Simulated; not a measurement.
**How SiO2 stores the work of compression**

These are results of DFT r2SCAN, scalar-relativistic, plane waves, PAW, not measurements. (500 eV cutoff, 6×6×6 k-mesh, Gaussian smearing of 0.02 eV, no spin polarisation)

Starting point, cell and atoms relaxed:

```yaml
crystal:
  lattice:
    - [0.00000, 4.71679, 7.36560]
    - [2.35720, 0.00000, 7.36560]
    - [2.35720, 4.71679, 0.00000]
  atoms:
    - { symbol: Si, position: [0.56315, 0.56315, 0.93685] }
    - { symbol: Si, position: [0.31315, 0.31315, 0.68685] }
    - { symbol: Si, position: [0.68685, 0.68685, 0.31315] }
    - { symbol: Si, position: [0.93685, 0.93685, 0.56315] }
    - { symbol: O, position: [0.62500, 0.12500, 0.62500] }
    - { symbol: O, position: [0.62500, 0.62500, 0.12500] }
    - { symbol: O, position: [0.62500, 0.62500, 0.62500] }
    - { symbol: O, position: [0.12500, 0.62500, 0.62500] }
    - { symbol: O, position: [0.18622, 0.81378, 0.18622] }
    - { symbol: O, position: [0.81378, 0.18622, 0.81378] }
    - { symbol: O, position: [0.43622, 0.06378, 0.43622] }
    - { symbol: O, position: [0.06378, 0.43622, 0.06378] }
```

Cell and atoms were relaxed at each target pressure within the start's symmetry (Fddd), at zero temperature; other phases can be more stable under pressure. H = E + PV with P the target; E is the free energy at the smearing used, whose derivative the pressure is, per atom and counted from zero pressure.

```tsv
P (GPa)	V (Å³/atom)	E − E0 (meV)	H − H0 (meV)
0	13.649	0.0	0.0
3	13.344	2.8	252.7
8	12.881	18.6	661.8
15	12.313	59.1	1211.9
30	11.304	199.0	2315.7
```

Thermodynamics gives dH/dP = V along a relaxed path. Integrate V over P by the trapezoid rule and compare with the computed enthalpies.

With 1 eV/Å³ = 160.22 GPa, each step adds the mean volume times ΔP / 160.22:
| P (GPa) | ∫V dP (meV) | H − H0 (meV) | difference (meV) |
| --- | --- | --- | --- |
| 3 | 252.7 | 252.7 | 0.0 |
| 8 | 661.9 | 661.8 | 0.2 |
| 15 | 1212.3 | 1211.9 | 0.4 |
| 30 | 2317.8 | 2315.7 | 2.1 |

V(P) curves upward, so the trapezoid rule runs high; integrating a smooth curve through the same points (P as a polynomial of degree 4 in ln V) puts that excess at about 2.2 meV at 30 GPa, against the 2.1 meV found.

At 30 GPa, how much of the enthalpy change is stored energy and how much is the PV term?

E rises by 199 meV/atom and PV is 30 × 11.304 / 160.22 = 2117 meV/atom, so PV makes 91 % of ΔH. So between rival structures at high pressure a small difference in volume can outweigh the difference in energy: 1 % of this volume is worth 21.2 meV/atom at this pressure.

What bulk modulus do the lowest pressures give?

From the pressures that the runs reached, -3.00 GPa (13.980 Å³) and 3.00 GPa (13.344 Å³), B = −ΔP/Δln V = 6.00 / 0.0466 = 129 GPa, a mean over that range.

The gap is 6.260 eV at -3.00 GPa and 6.518 eV at 3.00 GPa. What pressure coefficient and volume deformation potential follow?

dE_g/dP = 43.0 meV/GPa, and a_V = dE_g/d ln V = −B dE_g/dP = -5.53 eV. A gap that opens under pressure, with a_V of several eV below zero, is what an s-like antibonding conduction edge gives, since compression pushes it up. If the edges move to other points of the zone within the range, this is a mean of two slopes. Gaps are generalised Kohn–Sham gaps over the whole zone.

This form isn't the usual stable structure of the compound.

Cost: 11 of the runs behind this (inputs of 12 atoms) took 45 s to 3.1 min of wall time each (median 2.5 min), on 2 threads of AMD EPYC 7R43 (Zen 3) or Arm Neoverse V1. Of these: r2SCAN cell relaxation, 2.5 min. Launch command: `dft run input.yaml --threads 2 --pin off --max-ram 5120MiB --backend cpu --events-out ev --progress --plain --runs-dir out`. The hosts were shared, and the program was a development build.
